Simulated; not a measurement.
# Fe2O3 (Hematite) (R-3c): further runs

Runs on Fe2O3 (Hematite). Level: PBEsol. Tasks: band structure.

All numbers are computed with an electronic-structure code; they aren't measurements. Logs are shortened: lines on timing, memory, paths and dates and some standing lists are left out, and cuts for length are marked.

### Step 1. Starting point

It takes space group R-3c (No. 167, trigonal). Conventional cell: a = 5.038 Å, b = 5.038 Å, c = 13.772 Å, α = 90.00°, β = 90.00°, γ = 120.00°. Fe (site symmetry 3) is surrounded by 6 O at 1.95 to 2.12 Å. O (site symmetry 2) has 4 Fe at 1.95 to 2.12 Å as nearest neighbours.

### Step 2. Band structure, PBEsol, collinear spin, ferromagnetic start

Input file input.yaml:

```yaml
crystal:
  lattice:
    - [2.519, 1.4543453281, 4.5906666667]
    - [-2.519, 1.4543453281, 4.5906666667]
    - [0.0, -2.9086906562, 4.5906666667]
  atoms:
    - { symbol: Fe, position: [0.3553, 0.3553, 0.3553], spin: 3.0 }
    - { symbol: Fe, position: [0.1447, 0.1447, 0.1447], spin: 3.0 }
    - { symbol: Fe, position: [0.6447, 0.6447, 0.6447], spin: 3.0 }
    - { symbol: Fe, position: [0.8553, 0.8553, 0.8553], spin: 3.0 }
    - { symbol: O, position: [0.5559, 0.25, 0.9441] }
    - { symbol: O, position: [0.25, 0.9441, 0.5559] }
    - { symbol: O, position: [0.9441, 0.5559, 0.25] }
    - { symbol: O, position: [0.4441, 0.75, 0.0559] }
    - { symbol: O, position: [0.75, 0.0559, 0.4441] }
    - { symbol: O, position: [0.0559, 0.4441, 0.75] }
hamiltonian:
  xc: pbesol
  pseudopotentials: { kind: paw }
magnetization:
  spin_polarized: true
kpoints:
  mp_grid: { grid: [7, 7, 7] }
  band_path:
    path:
      - [[0.0, 0.0, 0.0], [0.5, 0.0, 0.0], [0.5, 0.2335768627, -0.2335768627]]
      - [[0.7664231373, 0.5, 0.2335768627], [0.5, 0.5, 0.5], [0.0, 0.0, 0.0], [0.3667884314, 0.0, -0.3667884314]]
      - [[0.6332115686, 0.3667884314, 0.0], [0.5, 0.5, 0.0], [0.6332115686, 0.6332115686, 0.2335768627], [0.5, 0.5, 0.5]]
      - [[0.5, 0.0, 0.0], [0.7664231373, 0.3667884314, 0.3667884314]]
    npoints: 10
scf:
  occupations: { method: fermi_dirac, width: 0.05 }
  n_extra_bands: 25
output:
  forces: true
  stress: true
  eigenvalues: true
  fatbands: true
  write_density: true
  write_potential: true
  elf: true
  volumetric_format: npy
```

Potentials or basis: built-in PAW.

Launch:

```console
$ dft run input.yaml --threads 4 --pin off --max-ram 11264MiB --backend cpu --events-out ev --progress --plain --runs-dir out
```

Log:

```text
Warning: RAYON_NUM_THREADS=4 ignored (pool sized by the plan → 4); use --threads N
scf.n_extra_bands = 25 over 50 filled bands (N_el = 100.0): the run solves 75 bands
Engine: dft, x86_64-unknown-linux-gnu
Pseudopotentials: kind: paw
Pseudopotential: Fe, paw, valence charge 16, recommended cutoff 420 eV (normal), Fe.paw
Pseudopotential: O, paw, valence charge 6, recommended cutoff 420 eV (normal), O.paw
Functional definition: PBEsol
  exchange = pbesol_x
  correlation = pbesol_c
Crystal: 10 atoms, lattice volume = 100.907 Å³
Basis set: ecut = 420 eV, 1947 PW (Γ), exchange–correlation on 80×80×80 points (8 copies of the dense FFT grid, shifted against one another)
Bands: 75, of which v1, the nominal top of the filled ones, is band 50 counted from 1 (49 counted from 0)
Symmetry: 12 space group operations
Space group: R-3c (ITA 167), of the structure as read, at distance tolerance 4.7e-5 Å
Magnetic group: BNS 167.103 (UNI 1333), of the structure as read, at distance tolerance 4.7e-5 Å
k-points: 44 of 343
Non-local potential: Fe, projectors of the file, l = 0: 3, l = 1: 2, l = 2: 3, l = 3: 1
Non-local potential: O, projectors of the file, l = 0: 2, l = 1: 2, l = 2: 1
PAW form: soft (Blöchl's): semilocal exchange-correlation on the pseudo side does not see the compensation charge
PAW frozen core: Fe, regenerated for the run's functional, and the local potential with it (the file was generated under x = pbe(κ = 0.804, μ = 0.2195149727645171), c = pbe(β = 0.06672455060314922))
PAW frozen core: O, regenerated for the run's functional, and the local potential with it (the file was generated under x = pbe(κ = 0.804, μ = 0.2195149727645171), c = pbe(β = 0.06672455060314922))
PAW one-centre angular grid: Fe, 590 points (default); XC on 64 Gauss nodes
PAW one-centre angular grid: O, 110 points (default); XC on 64 Gauss nodes
Initial density: superposition of atomic densities (chi_scale 0.1, normalization cell, long waves kept (reshape's long-wave potential 0.00 eV rms))
Starting moments: Σ|m| = 12 μB on 4 of 10 sites
Initial wavefunctions: pseudopotential atomic-orbital guess
Functional: x = pbesol(κ = 0.804, μ = 0.12345679012345678), c = pbesol(β = 0.046)
SCF iter   1: F=—  HF=-21154.731072 eV  |F-HF|=—  |Δ(HF+E_count)|=         —  Δρ=7.75e-2 (↑6.15e-2 ↓7.75e-2)  dr2=1.56e1  dr2_m=2.45e-1  M=10.299 μB ∫|m|=10.384 μB  β_m=0.30  ethr=3.10e-3  ⟨swp⟩=5.5  Hψ=23461  notcnv=0  defer=5
Mixer restart at iter 1: flushing history
preconditioner: auto → Kerker (q_TF=auto, 2.724 Å⁻¹)  [metal: Δε(μ)=0.001 eV  Ē_g=13.414 eV  σ=0.050 eV  W_gap=0.01  n_scr=32 (ndim 8)  ℏωp=30.5 eV  f_vac=0.000  D(μ)=15.60/eV (n_scr^D=276)]
spin=Collinear: Kerker preconditioning applied to the charge; magnetization (m = ρ↑ − ρ↓) channel mixes plain (no charge-response kernel on spin).
SCF iter   2: F=—  HF=-21155.847536 eV  |F-HF|=—  |Δ(HF+E_count)|=    1.12e0  Δρ=3.71e-2 (↑3.71e-2 ↓2.66e-2)  dr2=1.86e0  dr2_m=4.28e-1  M=11.940 μB ∫|m|=11.963 μB  β_m=0.34  ethr=3.10e-3  ⟨swp⟩=3.8  Hψ=13251  notcnv=0  defer=1076
SCF iter   3: F=—  HF=-21156.188071 eV  |F-HF|=—  |Δ(HF+E_count)|=   3.41e-1  Δρ=2.53e-2 (↑2.53e-2 ↓2.28e-2)  dr2=6.56e-1  dr2_m=3.41e-1  M=12.404 μB ∫|m|=12.419 μB  β_m=0.50  ethr=1.86e-3  ⟨swp⟩=2.0  Hψ=8444  notcnv=0  defer=1073
[... 10 lines left out ...]
SCF iter  13: F=-21156.276233 eV  HF=-21156.276233 eV  |F-HF|=7.96e-9  |Δ(HF+E_count)|=   8.52e-9  Δρ=3.33e-6 (↑2.00e-6 ↓3.33e-6)  dr2=1.12e-8  dr2_m=4.20e-9  M=13.744 μB ∫|m|=13.755 μB  ethr=8.17e-11  ⟨swp⟩=10.6  Hψ=44632  notcnv=0
SCF 1 converged in 13 iterations: F = -21156.276233 eV  dr2 = 1.12e-8
WARN: an SCF from antiferromagnetic starting moments (-3.11, 3.11, -3.11, 3.11, 0.00, 0.00, 0.00, 0.00, 0.00, 0.00 Bohr magnetons, atom by atom) was not made, by what the run has read of turns of its moments that order reads lower: the deck asks for what bars it, or types moments that do (magnetization.spin_polarized, in the input reference, names some of the keys), or the run goes by scf.lower_state_search: light, the default, which as a rule tries one only behind a close that has lost an order of both signs, or on which an open d or half-filled 4f shell of a PAW file has lost a moment that was set nearer to Hund's than to what is left; or, under a Hubbard U, one that names an f shell that the input leaves bare beside given moments, or a larger moment for a shell of low spin that is given one. standard, with a start from the atoms, tries one behind each close (in a relaxation, ahead of its steps or at their end). To set out from that order, type those moments (crystal.atoms[].spin; where shells were raised to Hund's moment, beside crystal.symmetry.detect: false) under scf.lower_state_search: light. The bands of the close that named these starting moments, or of the one ahead of a search that led to it (under cold or Methfessel-Paxton smearing those of the Gaussian ahead of it) read a cost of -1818.54 meV for the turn to them, carried on from a small turn (-1818.54 by the pairs of d shells alone)
NSCF: frozen V_eff on 94 k-points
SCF converged after 13 iterations
Magnetization: 13.7442 μB (56.8721 up, 43.1279 down)
Absolute magnetization: 13.7550 μB (∫|ρ↑−ρ↓|, with the PAW one-centre terms)
Spin contamination: 0.1524 ħ² per cell (⟨S²⟩ above its minimum at these occupations)
Per-site moments (μB) at R_I (Å): [(2.863372702370572, 0.802588261669246), (2.863372702370574, 0.8025882616692461), (2.863372702370573, 0.8025882616692464), (2.8633727023705746, 0.8025882616692465), (0.15667824375225184, 0.8025882616692465), (0.15667824375225184, 0.8025882616692464), (0.15667824375225234, 0.8025882616692465), (0.1566782437522514, 0.8025882616692461), (0.15667824375225214, 0.8025882616692461), (0.15667824375225162, 0.802588261669246)]
Free energy (F): -21156.276233 eV
Harris-Foulkes:  -21156.276233 eV  (|F-HF|=7.96e-9)
Internal energy: -21156.174461 eV  (E = F + TS)
E sigma→0 (E₀):  -21156.225347 eV
Entropy (-TS):   -0.101772 eV (-10.177 meV/atom)
Fermi energy:    11.390721 eV
--- Per-component energies (eV) ---
  E_band       = -1303.030025
  E_kinetic    = 2397.416183
  E_local      = -12138.058374  (includes V_loc(G=0)·N_el)
  E_nonlocal   = 1190.533576
  E_hartree    = 4893.877996
  E_xc         = -890.245441
  E_vxc        = -1146.503537  (∫ρ·V_xc dr)
  E_paw        = -6250.397627  (= ΣΔE_a)
  E_vpaw       = -1394.195570  (= ΣTr[D̂ρ^β])
  E_aug_tail   = 0.018331  (compensation charges beyond the density's cutoff)
  E_ewald      = -10360.247639
  E_core_change = 0.928534  (= ΣΔE_core)
  E_smearing   = -0.101772  (= −TS)
  E_closure    = -0.000000  (closes the sum)
  Σ components = -21156.276233   (vs F -21156.276233, Δ=0.00e0)
--- Forces (eV/Å), atoms counted from 1 ---
  atom   1  Fe    -0.00000000    -0.00000000    -0.94724905
  atom   2  Fe    -0.00000000     0.00000000     0.94724905
  atom   3  Fe     0.00000000     0.00000000     0.94724905
  atom   4  Fe     0.00000000    -0.00000000    -0.94724905
  atom   5  O      0.05974065     0.10347384    -0.00000000
  atom   6  O      0.05974065    -0.10347384     0.00000000
  atom   7  O     -0.11948130     0.00000000     0.00000000
  atom   8  O     -0.05974065    -0.10347384     0.00000000
  atom   9  O     -0.05974065     0.10347384    -0.00000000
  atom  10  O      0.11948130     0.00000000     0.00000000
  max |Σ_I F_I| component: 1.09e-16 eV/Å
--- Stress (GPa, compression-positive) ---
      -13.033372      -0.000000      -0.000000
        0.000000     -13.033372       0.000000
        0.000000       0.000000     -12.696633
  P = ⅓ Tr σ = -12.9211 GPa (-129.211 kbar)
--- Band table (eV; the first three rows and the last of 88) ---
  k-point 0 ↑: bands = ["-78.2161", "-78.2134", "-78.2118", "-78.2095", "-44.4067", "-44.3996", "-44.3755", "-44.3749", "-44.3608", "-44.3608", "-44.3584", "-44.3584", "-44.3368", "-44.3368", "-44.3318", "-44.3318", "-8.7285", "-7.1791", "-7.0932", "-7.0932", "-7.0683", "-7.0683", "3.5590", "4.5513", "4.5513", "4.5971", "4.5971", "4.6346", "5.3700", "5.3700", "5.4987", "5.6782", "5.6782", "6.5191", "6.8641", "6.8641", "7.0932", "7.5713", "7.7322", "7.7322", "8.1194", "8.1194", "8.3019", "8.4294", "8.4294", "8.4943", "8.5193", "8.5193", "9.2094", "9.7749", "9.7749", "9.9750", "10.3181", "10.3181", "10.7317", "10.7317", "11.6016", "11.6016", "12.1674", "12.1674", "15.0131", "18.9586", "21.0892", "21.6638", "22.2618", "22.3227", "22.3227", "22.8283", "22.8283", "23.1589", "23.4284", "23.4894", "23.4894", "24.7213", "24.7213"]
  k-point 1 ↑: bands = ["-78.2159", "-78.2133", "-78.2120", "-78.2097", "-44.4063", "-44.3997", "-44.3757", "-44.3753", "-44.3608", "-44.3606", "-44.3587", "-44.3573", "-44.3363", "-44.3362", "-44.3338", "-44.3317", "-8.6506", "-7.2216", "-7.1235", "-7.1108", "-7.0844", "-7.0648", "3.6297", "4.3962", "4.4811", "4.6213", "4.6288", "4.6878", "5.3675", "5.4031", "5.5137", "5.6209", "5.7815", "6.5083", "6.6943", "6.9763", "7.2540", "7.5556", "7.6459", "7.8264", "8.0815", "8.1629", "8.2568", "8.3840", "8.4582", "8.4824", "8.5556", "8.6886", "9.1646", "9.6514", "9.6718", "9.8672", "10.3170", "10.3811", "10.7778", "10.8514", "11.5700", "11.5914", "12.0227", "12.0546", "15.4183", "19.2856", "20.7898", "21.1197", "21.6107", "21.8056", "22.6713", "22.7397", "23.3097", "23.3558", "23.5988", "23.8246", "23.8646", "24.9523", "25.0885"]
  k-point 2 ↑: bands = ["-78.2153", "-78.2131", "-78.2122", "-78.2103", "-44.4052", "-44.4004", "-44.3764", "-44.3763", "-44.3610", "-44.3609", "-44.3580", "-44.3532", "-44.3388", "-44.3362", "-44.3345", "-44.3317", "-8.4304", "-7.4247", "-7.1396", "-7.1387", "-7.1094", "-7.0703", "3.7638", "4.2969", "4.3667", "4.5974", "4.6955", "4.7703", "5.3089", "5.4443", "5.4520", "5.7704", "5.9924", "6.2657", "6.6398", "6.9474", "7.3525", "7.4684", "7.6428", "7.6977", "8.0704", "8.0817", "8.4074", "8.4914", "8.5679", "8.6238", "8.7440", "8.9148", "9.0488", "9.3401", "9.4466", "9.6895", "10.4595", "10.4995", "10.8953", "11.0766", "11.4736", "11.4973", "11.7098", "11.7813", "16.4107", "19.8811", "20.1827", "20.3631", "20.7538", "21.6130", "22.6689", "22.9735", "23.1120", "23.3518", "23.7856", "24.8267", "24.8777", "25.3716", "25.9012"]
  k-point 43 ↓: bands = ["-74.6245", "-74.6243", "-74.6199", "-74.6197", "-40.8944", "-40.8928", "-40.8879", "-40.8864", "-40.8623", "-40.8608", "-40.8586", "-40.8563", "-40.8260", "-40.8252", "-40.7995", "-40.7993", "-7.7162", "-7.6108", "-6.8430", "-6.7979", "-6.7421", "-6.7120", "4.9989", "5.0846", "5.3754", "5.4757", "5.8476", "5.9218", "5.9624", "6.1283", "6.4047", "6.4905", "6.6462", "6.6996", "7.7742", "7.8750", "8.0863", "8.2089", "8.3695", "8.5421", "11.2882", "11.3082", "11.3702", "11.3812", "11.5655", "11.6565", "11.7132", "11.7635", "11.8368", "11.9080", "12.0835", "12.1520", "12.9588", "13.0432", "13.2087", "13.3234", "13.6046", "13.7637", "13.9799", "14.0409", "18.2450", "18.5257", "21.7857", "22.0283", "22.4039", "22.8226", "23.0762", "23.6061", "23.6818", "23.9067", "25.0979", "25.4762", "25.5120", "25.9349", "25.9723"]
```

It took 18 s on 4 threads of Intel Xeon 6975P-C (Granite Rapids), shared host; peak memory 0.96 GiB.

Results:

- Free energy: -21156.2762 eV
- Pressure: -12.9 GPa
- Largest force: 0.947 eV/Å
- Band gap on the k mesh: none (metal or under the smearing width)
- Net moment: 13.74 μB per cell
- Absolute moment: 13.75 μB per cell
- Site moments: Fe +2.86; O +0.16 μB

Forces on the atoms (eV/Å):
```
Fe   0.000  0.000 -0.947
Fe   0.000  0.000  0.947
Fe   0.000  0.000  0.947
Fe   0.000  0.000 -0.947
O    0.060  0.103  0.000
O    0.060 -0.103  0.000
O   -0.119  0.000  0.000
O   -0.060 -0.103  0.000
O   -0.060  0.103  0.000
O    0.119  0.000  0.000
```

Stress tensor (GPa, compression positive):
```
-13.03   0.00   0.00
  0.00 -13.03   0.00
  0.00   0.00 -12.70
```

Levels at the corners of the path, in eV from the Fermi level:
Spin up:
```
point  band 54  band 55  band 56  band 57  band 58  band 59  band 60  band 61
    Γ    -1.07    -0.66    -0.66     0.21     0.21     0.78     0.78     3.62
    L    -0.61    -0.34    -0.34    -0.21    -0.21     0.19     0.19     6.87
   B1    -1.32    -0.54    -0.54     0.11     0.11     0.42     0.42     7.66
    B    -1.32    -0.54    -0.54     0.11     0.11     0.42     0.42     7.66
    Z    -0.83    -0.83    -0.83     0.30     0.30     0.30     0.30     6.18
    Γ    -1.07    -0.66    -0.66     0.21     0.21     0.78     0.78     3.62
    X    -1.08    -0.81    -0.18    -0.12     0.22     0.32     0.54     7.47
    Q    -1.08    -0.81    -0.18    -0.12     0.22     0.32     0.54     7.47
    F    -0.95    -0.93    -0.59    -0.01     0.31     0.38     0.56     7.32
   P1    -0.93    -0.79    -0.37    -0.01     0.02     0.29     0.54     7.54
    Z    -0.83    -0.83    -0.83     0.30     0.30     0.30     0.30     6.18
    L    -0.61    -0.34    -0.34    -0.21    -0.21     0.19     0.19     6.87
    P    -0.93    -0.79    -0.37    -0.01     0.02     0.29     0.54     7.54
```
Spin down:
```
point  band 39  band 40  band 41  band 42  band 43  band 44  band 45  band 46  band 47  band 48
    Γ    -2.58    -2.53    -0.26    -0.26    -0.25     0.05     0.05     0.09     0.09     0.27
    L    -2.58    -2.58    -0.49    -0.49     0.19     0.19     0.36     0.36     0.43     0.43
   B1    -2.78    -2.78    -0.46    -0.46    -0.08    -0.08     0.24     0.24     0.47     0.47
    B    -2.78    -2.78    -0.46    -0.46    -0.08    -0.08     0.24     0.24     0.47     0.47
    Z    -3.06    -3.06    -0.01    -0.01    -0.01    -0.01     0.31     0.31     0.37     0.37
    Γ    -2.58    -2.53    -0.26    -0.26    -0.25     0.05     0.05     0.09     0.09     0.27
    X    -2.99    -2.61    -0.56    -0.48    -0.06    -0.05     0.20     0.36     0.38     0.42
    Q    -2.99    -2.61    -0.56    -0.48    -0.06    -0.05     0.20     0.36     0.38     0.42
    F    -3.11    -2.69    -0.42    -0.39    -0.19    -0.14     0.16     0.30     0.32     0.38
   P1    -3.15    -2.69    -0.41    -0.32    -0.23     0.01     0.27     0.31     0.32     0.45
    Z    -3.06    -3.06    -0.01    -0.01    -0.01    -0.01     0.31     0.31     0.37     0.37
    L    -2.58    -2.58    -0.49    -0.49     0.19     0.19     0.36     0.36     0.43     0.43
    P    -3.15    -2.69    -0.41    -0.32    -0.23     0.01     0.27     0.31     0.32     0.45
```

Caveat: the magnetic or orbital state may not be the lowest; the pressure holds a Pulay correction of +0.8 GPa for the finite cutoff; semilocal functionals often make such compounds metallic where correlation or magnetic order opens a gap, which also shifts bond lengths; only a ferromagnetic start was run, and an antiferromagnetic order may lie lower in energy; the PAW data sets come from PBE, with cores solved anew for the run's functional, which leaves a small shift of forces and pressure. With open d or f shells a metallic result of PBEsol can be an artefact of self-interaction; +U or a hybrid may open a gap.

### Step 3. Band structure, PBEsol, collinear spin, ferromagnetic start

Edit input.yaml of step 2 so:

```diff
@@ -18,3 +18,3 @@
   xc: pbesol
-  pseudopotentials: { kind: paw }
+  pseudopotentials: { kind: paw, source: jth, xc_functional: pbe }
 magnetization:
@@ -37,6 +37,2 @@
   eigenvalues: true
-  fatbands: true
-  write_density: true
-  write_potential: true
-  elf: true
-  volumetric_format: npy
+  fatbands: false
```

Potentials or basis: JTH PAW.

Launch:

```console
$ dft run input.yaml --threads 4 --pin off --max-ram 11264MiB --backend cpu --events-out ev --progress --plain --runs-dir out
```

Wall time 3.3 min (4 threads of Intel Xeon 6975P-C (Granite Rapids), shared host); peak memory 7 GiB.

Results (log left out):

| Quantity | Value |
| --- | --- |
| Free energy | -21154.6062 eV |
| Pressure | -12.9 GPa |
| Largest force | 0.955 eV/Å |
| Band gap on the k mesh | none (metal or under the smearing width) |
| Net moment | 13.80 μB per cell |
| Absolute moment | 13.81 μB per cell |
| Site moments | Fe +2.86; O +0.16 μB |

Forces on the atoms (eV/Å):
```
Fe   0.000  0.000 -0.955
Fe   0.000  0.000  0.955
Fe   0.000  0.000  0.955
Fe   0.000  0.000 -0.955
O    0.054  0.093  0.000
O    0.054 -0.093  0.000
O   -0.107  0.000  0.000
O   -0.054 -0.093  0.000
O   -0.054  0.093  0.000
O    0.107  0.000  0.000
```

Stress tensor (GPa, compression positive):
```
-12.95   0.00   0.00
  0.00 -12.95   0.00
  0.00   0.00 -12.69
```

Levels at the corners of the path, in eV from the Fermi level:
Spin up:
```csv
point,band 54,band 55,band 56,band 57,band 58,band 59,band 60,band 61
Γ,-1.08,-0.66,-0.66,0.20,0.20,0.77,0.77,3.64
L,-0.62,-0.35,-0.35,-0.21,-0.21,0.18,0.18,6.87
B1,-1.33,-0.54,-0.54,0.11,0.11,0.42,0.42,7.66
B,-1.33,-0.54,-0.54,0.11,0.11,0.42,0.42,7.66
Z,-0.84,-0.84,-0.84,0.30,0.30,0.30,0.30,6.18
Γ,-1.08,-0.66,-0.66,0.20,0.20,0.77,0.77,3.64
X,-1.08,-0.82,-0.19,-0.13,0.21,0.32,0.53,7.48
Q,-1.08,-0.82,-0.19,-0.13,0.21,0.32,0.53,7.48
F,-0.96,-0.93,-0.60,-0.02,0.30,0.38,0.56,7.33
P1,-0.94,-0.80,-0.38,-0.01,0.01,0.28,0.53,7.54
Z,-0.84,-0.84,-0.84,0.30,0.30,0.30,0.30,6.18
L,-0.62,-0.35,-0.35,-0.21,-0.21,0.18,0.18,6.87
P,-0.94,-0.80,-0.38,-0.01,0.01,0.28,0.53,7.54
```
Spin down:
```csv
point,band 41,band 42,band 43,band 44,band 45,band 46
Γ,-0.26,-0.26,-0.25,0.05,0.05,0.09
L,-0.49,-0.49,0.19,0.19,0.36,0.36
B1,-0.46,-0.46,-0.07,-0.07,0.24,0.24
B,-0.46,-0.46,-0.07,-0.07,0.24,0.24
Z,0.00,0.00,0.00,0.00,0.31,0.31
Γ,-0.26,-0.26,-0.25,0.05,0.05,0.09
X,-0.56,-0.47,-0.06,-0.05,0.20,0.36
Q,-0.56,-0.47,-0.06,-0.05,0.20,0.36
F,-0.42,-0.38,-0.19,-0.13,0.17,0.30
P1,-0.40,-0.32,-0.23,0.02,0.28,0.31
Z,0.00,0.00,0.00,0.00,0.31,0.31
L,-0.49,-0.49,0.19,0.19,0.36,0.36
P,-0.40,-0.32,-0.23,0.02,0.28,0.31
```

Caveat: the magnetic or orbital state may not be the lowest; semilocal functionals often make such compounds metallic where correlation or magnetic order opens a gap, which also shifts bond lengths; only a ferromagnetic start was run, and an antiferromagnetic order may lie lower in energy. With open d or f shells a metallic result of PBEsol can be an artefact of self-interaction; +U or a hybrid may open a gap.

(Part 1 of 2 ends here.)
